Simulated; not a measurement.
Input and command of a calculation (plane waves; scalar-relativistic PAW potentials unless the input names others):

```yaml
crystal:
  lattice:
    - [-1.10530027, -1.91443622, 0.0]
    - [1.10530027, -1.91443622, 0.0]
    - [0.0, -3.50992737, 12.942993]
  atoms:
    - { symbol: W, position: [-0.65039865, -0.65039865, 0.7095] }
    - { symbol: W, position: [0.2940680167, 0.2940680167, 0.0428333333] }
    - { symbol: W, position: [0.3218346833, 0.3218346833, 0.3761666667] }
    - { symbol: S, position: [0.57850134, 0.57850134, 0.4598] }
    - { symbol: S, position: [-0.3937319933, -0.3937319933, 0.7931333333] }
    - { symbol: S, position: [0.5507346733, 0.5507346733, 0.1264666667] }
    - { symbol: S, position: [0.73369865, 0.73369865, 0.2905] }
    - { symbol: S, position: [-0.2385346833, -0.2385346833, 0.6238333333] }
    - { symbol: S, position: [-0.2107680167, -0.2107680167, 0.9571666667] }
basis:
  ecutwfc: 420
kpoints:
  mp_grid: { grid: [10, 10, 2] }
hamiltonian:
  xc: lda
scf:
  occupations: { method: gaussian, width: 0.05 }
  max_iter: 80
output:
  forces: true
  eigenvalues: true
  stress: true
```

```bash
dft run input.yaml --threads 2 --pin off --max-ram 5120MiB --backend cpu --events-out ev --progress --plain --runs-dir out
```

Abridged log:
```
Basis set: ecut = 420 eV, 1095 PW (Γ)
Bands: 48, of which v1, the nominal top of the filled ones, is band 39 counted from 1 (38 counted from 0)
Symmetry: 2 space group operations
k-points: 62 of 200 (time reversal used)
SCF iter   1: F=—  HF=-35459.738581 eV  |F-HF|=—  |Δ(HF+E_count)|=         —  Δρ=4.67e-1  dr2=4.28e2  ethr=1.77e-3  ⟨swp⟩=11.8  Hψ=19589  notcnv=0  defer=50
SCF iter   2: F=—  HF=-35425.351992 eV  |F-HF|=—  |Δ(HF+E_count)|=    3.44e1  Δρ=2.46e-1  dr2=9.46e1  ethr=1.77e-3  ⟨swp⟩=5.2  Hψ=9167  notcnv=0  defer=180
SCF iter   3: F=—  HF=-35412.224484 eV  |F-HF|=—  |Δ(HF+E_count)|=    1.31e1  Δρ=2.77e-2  dr2=3.27e0  ethr=1.77e-3  ⟨swp⟩=6.0  Hψ=9512  notcnv=0  defer=210
SCF iter   4: F=—  HF=-35412.028205 eV  |F-HF|=—  |Δ(HF+E_count)|=   1.96e-1  Δρ=8.62e-3  dr2=5.63e-1  ethr=1.77e-3  ⟨swp⟩=3.7  Hψ=4202  notcnv=0  defer=200
SCF iter   5: F=—  HF=-35412.007644 eV  |F-HF|=—  |Δ(HF+E_count)|=   2.06e-2  Δρ=2.69e-3  dr2=5.30e-2  ethr=7.22e-4  ⟨swp⟩=3.2  Hψ=3417  notcnv=0  defer=207
SCF iter   6: F=—  HF=-35412.007140 eV  |F-HF|=—  |Δ(HF+E_count)|=   5.05e-4  Δρ=8.58e-4  dr2=1.22e-3  ethr=6.79e-5  ⟨swp⟩=2.8  Hψ=3601  notcnv=0  defer=201
SCF iter   7: F=—  HF=-35412.007133 eV  |F-HF|=—  |Δ(HF+E_count)|=   6.38e-6  Δρ=1.72e-4  dr2=1.13e-4  ethr=1.56e-6  ⟨swp⟩=3.6  Hψ=5337  notcnv=0  defer=199
SCF iter   8: F=—  HF=-35412.007129 eV  |F-HF|=—  |Δ(HF+E_count)|=   4.25e-6  Δρ=3.83e-5  dr2=7.15e-6  ethr=1.45e-7  ⟨swp⟩=2.0  Hψ=3743  notcnv=0  defer=199
SCF iter   9: F=—  HF=-35412.007130 eV  |F-HF|=—  |Δ(HF+E_count)|=   6.75e-7  Δρ=8.35e-6  dr2=1.93e-7  ethr=9.17e-9  ⟨swp⟩=2.2  Hψ=4062  notcnv=0  defer=199
SCF iter  10: F=-35412.007130 eV  HF=-35412.007130 eV  |F-HF|=3.71e-9  |Δ(HF+E_count)|=   2.47e-9  Δρ=1.66e-6  dr2=4.01e-9  ethr=1.28e-10  ⟨swp⟩=20.5  Hψ=20203  notcnv=0
SCF 1 converged in 10 iterations: F = -35412.007130 eV  dr2 = 4.01e-9
SCF converged after 10 iterations
Free energy (F): -35412.007130 eV
Harris-Foulkes:  -35412.007130 eV  (|F-HF|=3.71e-9)
Internal energy: -35412.005122 eV  (E = F + TS)
E sigma→0 (E₀):  -35412.006126 eV
Entropy (-TS):   -0.002008 eV (-0.223 meV/atom)
Fermi energy:    41.541421 eV
--- Forces (eV/Å), atoms counted from 1 ---
  atom   1  W      0.00000000     0.07540879    -2.90767085
  atom   2  W      0.00000000   -13.23982498     5.41980950
  atom   3  W      0.00000000     0.00826062    -2.62340721
  atom   4  S      0.00000000    -0.00262682    72.24020750
  atom   5  S      0.00000000     0.10715280    72.53763309
  atom   6  S      0.00000000     1.96805731    71.12335148
  atom   7  S      0.00000000    -0.07911197   -69.57135460
  atom   8  S      0.00000000     0.03534686   -69.48979536
  atom   9  S      0.00000000    11.12734068   -76.72873381
--- Stress (GPa, compression-positive) ---
     1528.356161       0.000000       0.000000
        0.000000    1388.684154     -32.950299
        0.000000     -32.950299    1506.416070
  P = ⅓ Tr σ = 1474.4855 GPa (14744.855 kbar)
```

Problem. The run was meant for a cell not far from equilibrium. What is wrong with this input?

Solution. The fault is a lattice far too small (lattice vectors times 0.700). Setting it back cures it. The run converged all the same, with an energy at zero smearing 22.5 eV/atom above the reference's, pressure 1474.49 GPa, largest force 77.531 eV/Å, no gap on the mesh, so convergence alone doesn't show that an input is right. A reference run of the cell with lattice vectors -1.5790 -2.7349 0.0000; 1.5790 -2.7349 0.0000; 0.0000 -5.0142 18.4900 Å and the atoms in their places converged with pressure -2.03 GPa, largest force 3.525 eV/Å, gap on the mesh 0.52 eV.

Time: 12 s on 2 threads of Intel(R) Xeon(R) Platinum 8488C (Sapphire Rapids), on a shared host, peak memory 0.41 GiB.